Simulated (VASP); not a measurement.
Set up this calculation in VASP 6.6.1, as the native input.

```
Task                   : single point
Functional             : PBE
Potentials or basis    : VASP PAW PBE potentials, release 64 (Fe, Ge_d)
Cutoff                 : 520 eV
k mesh                 : 6 × 6 × 6
Occupations            : gaussian, width 0.1 eV
Spin                   : collinear spin, typed start
Starting moments       : [4.0, 4.0, 0.0] μB
Dipole correction      : no
Further INCAR settings : ALGO = Normal; EDIFF = 1e-07; NBANDS = 26
```

The structure of Fe2Ge lies in POSCAR:

```
Fe2Ge
1.0
    4.1636340796      0.0000000000      0.0000000000
   -2.0818170398      3.6058128850      0.0000000000
    0.0000000000      0.0000000000      2.6264660000
Fe Ge
2 1
Direct
    0.6666666700      0.3333333300      0.5000000000
    0.3333333300      0.6666666700      0.5000000000
    0.0000000000      0.0000000000      0.0000000000
```

The cell comes from a database or a generator and needn't be the stable form of this composition.

The input as run:

INCAR

```
SYSTEM = Fe2Ge
  ALGO = Normal
  EDIFF = 1E-7
  ENCUT = 520
  GGA = PE
  ISIF = 2
  ISMEAR = 0
  ISPIN = 2
  LASPH = .TRUE.
  LCHARG = .TRUE.
  LELF = .TRUE.
  LMAXMIX = 4
  LORBIT = 11
  LREAL = .FALSE.
  LVHAR = .TRUE.
  LWAVE = .FALSE.
  MAGMOM = 4 4 0
  NBANDS = 26
  NELM = 150
  PREC = Accurate
  SIGMA = 0.1
```

KPOINTS

```
k-points
0
G
  6 6 6
  0 0 0
```

Potentials or basis: VASP PAW PBE potentials, release 64 (Fe, Ge_d).

Command:

```bash
$ cat potpaw_PBE.64/Fe/POTCAR potpaw_PBE.64/Ge_d/POTCAR > POTCAR
$ mpirun -np 1 vasp_std > vasp.out
```

Results of the run:

The pressure is -0.9 GPa, the band gap on the k mesh is none (metal or under the smearing width) and the net moment is 4.98 μB per cell. The site moments are Fe +2.46; Ge -0.03 μB. The valence electrons inside the program's atomic spheres are Fe 7.18; Ge 12.35.

Caveat: the k mesh is coarse (spacing up to 0.40 Å⁻¹), so the values aren't converged.

It took 69 s on 1 thread of Intel(R) Xeon(R) Platinum 8488C (Sapphire Rapids) (shared host), peak memory 0.19 GiB.
